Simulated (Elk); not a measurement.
# InP under changes of volume

One of the cells (25.167 Å³/atom); the others are scaled copies at fixed shape and fractional positions:

```xyz
2
Lattice="0.0000 2.9305 2.9305 2.9305 0.0000 2.9305 2.9305 2.9305 0.0000" Properties=species:S:1:pos:R:3 pbc="T T T"
In    0.0000    0.0000    0.0000
P     4.3957    4.3957    4.3957
```

```yaml
Program: Elk 11.2.3 (patched build)
Functional: PBE
Potentials_or_basis: APW+lo converged
rgkmax: 10
k_mesh: 6 × 6 × 6
Occupations: fermi-dirac, width 0.05 eV
Spin: no spin polarisation
```

```csv
volume (Å³/atom),energy over the lowest point (meV/atom),gap on the mesh (eV)
23.657,67.87,1.05
24.160,?,?
24.663,25.53,0.82
25.167,12.52,0.71
25.670,4.27,0.60
26.173,0.22,0.50
26.677,0.00,0.39
```

Task: What does the run at 24.160 Å³/atom give?

Result: Energy over the lowest point 43.77 meV/atom; gap on the mesh 0.93 eV.

Worked out: A Birch-Murnaghan fit of order 3 (a polynomial in V^(-2/3)) to the other rows has its minimum at 26.45 Å³/atom with B0 = V·E''(V) = 60 GPa and B' = 4.6. It gives 43.77 meV/atom at 24.160 Å³/atom, against the run's 43.77. A straight line through the other rows of the gap, of slope -5.47 eV per unit of ln V (its deformation potential), gives 0.93 eV, against the run's 0.93.

Energies are extrapolated to zero smearing.

Caveats: spin-orbit coupling is left out, which moves the levels of the heavy elements; some core charge leaks from the spheres.

Time and hardware: 7 timed runs behind this (PBE equation of state; inputs of 2 atoms) took 80 to 98 s of wall time each (median 90 s), on 4 threads of Arm Neoverse N1. The hosts were shared, so the times are rough.
